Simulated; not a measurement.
# ScS: strain energy, fitted

ScS, Fm-3m, a = 5.218 Å. The structure is a COD entry; whether it is the stable form wasn't checked. The program: PBE, PAW, 420 eV, Γ-centred 12×12×8 mesh on 4 atoms, Gaussian smearing 0.10 eV; no spin polarisation. Series: biaxial strain in the a-b plane, c and atoms relaxed; x is the strain in per cent. The axes a, b, c are those of the computed cell (3.690, 3.690, 5.218 Å), along [1 1 0], [-1 1 0], [0 0 1] of the cell named above. y is the free energy over the unstrained cell, V0 = 17.758 Å³/atom.

```
x (%) y (meV/atom)
 -4.5             ?
 -3.0         28.72
 -1.5          6.66
  0.0          0.00
  1.5          6.19
  3.0         22.97
  4.5         48.58
```

**Question.** Fit y = c2 x² + c3 x³ to the other rows, turn c2 into a modulus, and predict the missing energy.

**Answer.** Least squares on the rows shown. y = 2.8720 x² − 0.10523 x³. In eV per unit strain² c2 is 28.72; M is the biaxial modulus (E = M V0 ε²): 28.72 × 160.2 / (17.758) = 259 GPa. The unstrained cell keeps some stress along the strain, worth a slope of 0.11 meV/atom per %, which the form leaves out. At x = -4.5 the fit asked for gives 67.75 meV/atom. The run gave 69.06 meV/atom, so the fit is 1.31 meV/atom too low, 1.9 % of the span of the series, against an rms of 0.08 meV/atom on the fitted rows. The row lies outside the fitted range. With a term in x⁴ added, a fit to the same known rows predicts 67.92 meV/atom, no real gain.

Wall times with 4 atoms in the input, where recorded: PBE single point, 6.7 s; PBE cell relaxation (6 runs), 36 to 61 s each. They ran on one thread (processor not recorded). The times give a sense of scale, and aren't a controlled comparison. The program was a development build.
